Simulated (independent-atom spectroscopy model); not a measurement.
# Data sheet for SnSb₂Te₄ from an independent-atom model

Density 6.48 g/cm³ (from a cell in the Crystallography Open Database); formula mass 873 g/mol; mass fractions Sn 13.6 %, Sb 27.9 %, Te 58.5 %.

**Electron-excited X-ray lines.** Calculated thin-foil intensities (RBEB ionisation, xraylib yields and rates) for an ideal detector. Only a fixed set of main lines is modelled (Kα, Kβ; from Sc Lℓ, Lη, Lα, Lβ1-4,6,15, Lγ1-3; from Gd Mα and Mβ, which are rough), and Siegbahn partners within 80 eV are merged at their weighted mean. Lines under 0.5 % are left out.

Conditions: 120 keV beam, spectrum up to 20 keV.

```
energy (keV)  assignment  relative intensity
       3.045       Sn Lℓ                 1.0
       3.188       Sb Lℓ                 2.2
       3.335       Te Lℓ                 3.8
       3.437       Sb Lη                0.72
       3.443    Sn Lα1,2                26.7
       3.604    Sb Lα1,2                58.0
       3.606       Te Lη                 1.3
       3.663      Sn Lβ1                11.3
       3.734    Sn Lβ3,4                 4.7
       3.768    Te Lα1,2               100.0
       3.844      Sb Lβ1                25.3
       3.905   Sn Lβ2,15                 3.2
       3.915    Sb Lβ3,4                 9.7
       4.029      Te Lβ1                45.0
       4.101   Sb Lβ2,15                 7.3
       4.101    Te Lβ3,4                18.4
       4.132      Sn Lγ1                 1.4
       4.173      Te Lβ6                0.79
       4.302   Te Lβ2,15                13.3
       4.349      Sb Lγ1                 3.3
       4.376    Sn Lγ2,3                0.93
       4.572      Te Lγ1                 6.1
       4.600    Sb Lγ2,3                 2.0
       4.829    Te Lγ2,3                 3.8
```

**Photoelectron survey.** Peak areas are calculated for a homogeneous solid (computed cross sections, dipole angular factors, TPP-2M paths, tabulated binding energies of the elements, no chemical shifts). The TPP-2M gap parameter is set to 0, which shortens the paths if the solid is an insulator. At this photon energy non-dipole terms are ignored and TPP-2M is extrapolated. Listed are full shells bound by more than 14 eV, with kinetic energy above 150 eV and area above 1 % of the strongest (a doublet is listed only if both partners pass the cuts on binding and kinetic energy, and then whole if its stronger partner passes 1 %); Auger lines and the 2s levels of N, O and F are left out, and shallow levels are bands in real solids.

Conditions: photon energy 9251.7 eV, 54.7° between source and analyser.

```tsv
binding energy (eV)	assignment	relative intensity
40.4	Te 4d5/2	1.0
41.9	Te 4d3/2	0.76
83.6	Sn 4p	1.6
95.6	Sb 4p	3.6
103.3	Te 4p	7.9
153.2	Sb 4s	2.1
169.4	Te 4s	4.4
484.9	Sn 3d5/2	1.2
493.2	Sn 3d3/2	0.88
528.2	Sb 3d5/2	2.8
537.5	Sb 3d3/2	2.0
573.0	Te 3d5/2	6.4
583.4	Te 3d3/2	4.7
714.6	Sn 3p3/2	5.3
756.5	Sn 3p1/2	3.1
766.4	Sb 3p3/2	11.5
812.7	Sb 3p1/2	6.7
820.8	Te 3p3/2	24.9
870.8	Te 3p1/2	14.4
884.7	Sn 3s	4.3
940.0	Sb 3s	9.1
1006.0	Te 3s	19.0
3929.0	Sn 2p3/2	22.6
4132.0	Sb 2p3/2	47.6
4156.0	Sn 2p1/2	12.8
4341.0	Te 2p3/2	100.0
4380.0	Sb 2p1/2	26.8
4465.0	Sn 2s	13.4
4612.0	Te 2p1/2	56.2
4698.0	Sb 2s	26.9
4939.0	Te 2s	53.6
```

**Electron mean free paths.** Calculated: TPP-2M for λ, Dirac partial waves of free atoms for elastic scattering, and the effective attenuation length L = λ(1 − 0.738 ω), ω being the single-scattering albedo. The TPP-2M gap parameter is set to 0, which shortens the paths if the solid is an insulator. Both formulas are extrapolated above 2 keV.

TPP-2M valence count per formula unit: 38; free-electron plasmon energy 15.3 eV.

| energy (eV) | inelastic λ (nm) | elastic (nm) | transport (nm) | albedo | attenuation length (nm) |
| --- | --- | --- | --- | --- | --- |
| 200 | 0.748 | 0.621 | 1.66 | 0.310 | 0.577 |
| 500 | 1.34 | 0.827 | 2.81 | 0.323 | 1.02 |
| 700 | 1.70 | 0.969 | 3.82 | 0.309 | 1.32 |
| 963 | 2.16 | 1.13 | 5.33 | 0.288 | 1.70 |
| 1230 | 2.61 | 1.28 | 7.06 | 0.269 | 2.09 |
| 3000 | 5.28 | 2.03 | 21.9 | 0.195 | 4.53 |
| 8000 | 11.9 | 3.60 | 89.9 | 0.117 | 10.9 |
| 10000 | 14.4 | 4.12 | 125 | 0.103 | 13.3 |

**X-ray fluorescence.** Calculated with the Sherman equation for a thick sample under monochromatic light: primary fluorescence only, ideal detector. Only a fixed set of main lines is modelled (Kα, Kβ; from Sc Lℓ, Lη, Lα, Lβ1-4,6,15, Lγ1-3; from Gd Mα and Mβ, which are rough), and Siegbahn partners within 80 eV are merged at their weighted mean. Lines under 1 keV or 0.3 % are left out.

Conditions: 12 keV photons, incidence 45°, take-off 45° from the surface.

```
energy (keV)  assignment  relative intensity  depth (μm)
       3.045       Sn Lℓ                0.49         1.5
       3.188       Sb Lℓ                 1.3         1.7
       3.335       Te Lℓ                 2.9         1.8
       3.437       Sb Lη                0.62         1.9
       3.443    Sn Lα1,2                17.0         2.0
       3.604    Sb Lα1,2                45.7         2.1
       3.606       Te Lη                 1.5         2.1
       3.663      Sn Lβ1                 9.4         2.2
       3.734    Sn Lβ3,4                 6.1         2.3
       3.768    Te Lα1,2               100.0         2.4
       3.844      Sb Lβ1                27.4         2.4
       3.905   Sn Lβ2,15                 2.6         2.5
       3.915    Sb Lβ3,4                15.4         2.5
       3.980      Sb Lβ6                0.36         2.2
       4.029      Te Lβ1                53.1         2.2
       4.101   Sb Lβ2,15                 6.2         2.3
       4.101    Te Lβ3,4                29.7         2.3
       4.132      Sn Lγ1                0.89         1.7
       4.173      Te Lβ6                0.56         1.7
       4.302   Te Lβ2,15                10.0         1.8
       4.349      Sb Lγ1                 1.7         1.2
       4.376    Sn Lγ2,3                0.63         1.2
       4.572      Te Lγ1                 3.9         1.2
       4.600    Sb Lγ2,3                 1.5         1.2
       4.829    Te Lγ2,3                 3.0         1.1
```

The depth is the 1/e sampling depth of each line in this geometry.
